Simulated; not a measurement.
The calculation used DFT PBE, scalar-relativistic, plane waves, PAW. All cells share a 420 eV cutoff and Γ-centred k meshes spaced about 0.3 Å⁻¹ or finer (0.25 for metals, 2π included). No spin polarisation. Cell and atoms relax within the symmetry of the start, first on a coarse mesh.

One candidate of a structure search for CdF₂ was built on the sites of a database cell of CrSe2 (P-3m1), with a guessed size:

Space group P-3m1 (No. 164). a = 3.120 Å, b = 3.120 Å, c = 5.106 Å, α = 90.00°, β = 90.00°, γ = 120.00°
```tsv
atom	site	symmetry	x	y	z
Cd	1a	-3m.	0.0000	0.0000	0.0000
F	2d	3m.	0.6667	0.3333	0.7529
```

Problem. Where does the relaxation end?

Solution. It goes from P-3m1 at 14.3 Å³/atom to P-3m1 at 18.1 Å³/atom, and is of the cadmium iodide type. Conventional cell: a = 3.553 Å, c = 4.975 Å. Cd has 6 F at 2.28 Å; F is surrounded by 3 Cd at 2.28 Å.

```cif
data_structure
_symmetry_space_group_name_H-M 'P-3m1'
_symmetry_Int_Tables_number 164
_cell_length_a 3.5533
_cell_length_b 3.5533
_cell_length_c 4.9746
_cell_angle_alpha 90.000
_cell_angle_beta 90.000
_cell_angle_gamma 120.000
_cell_volume 54.40
loop_
_atom_site_label
_atom_site_type_symbol
_atom_site_symmetry_multiplicity
_atom_site_Wyckoff_symbol
_atom_site_fract_x
_atom_site_fract_y
_atom_site_fract_z
_atom_site_occupancy
Cd1 Cd 1 a 0.00000 0.00000 0.00000 1
F1 F 2 d 0.66667 0.33333 0.80001 1
```

Problem. How far does this end lie above the lowest CdF₂ cell of the search, and what is that cell?

Solution. It lies 68 meV/atom above the lowest cell, into which a cell as deposited in COD also relaxes. That cell is of the fluorite type. Space group Fm-3m (No. 225), cubic, a = 5.481 Å. Around Cd lie 8 F at 2.37 Å; F has 4 Cd at 2.37 Å and 6 F at 2.74 Å. Counting F atoms around Cd (those within 1.25 times the shortest such distance or 1.15 times the sum of covalent radii; the shortest distance is added where it is long for a bond), the guess's end has Cd 6 and the lowest cell has Cd 8 from 2.4 Å. The lowest cell has 13.7 Å³/atom and a gap of 2.92 eV on its mesh, against a gap of 3.44 eV for the guess's end.

Weakly bound directions are ill-defined at this level, which has no dispersion term (P-3m1), and this can change margins and order among such cells. Kohn–Sham gaps at this level usually fall short of measured ones. The guess's end is held by its symmetry and can be a saddle point. Forms with larger cells weren't tried and may lie lower. Some candidate types were left out of the draw beforehand, so a known form may be missing.

Run times: 5 of the runs behind this (PBE cell relaxation; inputs of 3 atoms) took 11 to 80 s of wall time each (median 12 s), on one thread of Intel Xeon at 2.5 GHz (Skylake/Cascade Lake). Launch command: `dft run input.yaml --threads 1 --pin off --max-ram 2560MiB --backend cpu --events-out ev --progress --plain --runs-dir out`. The hosts were shared, and the program was a development build.
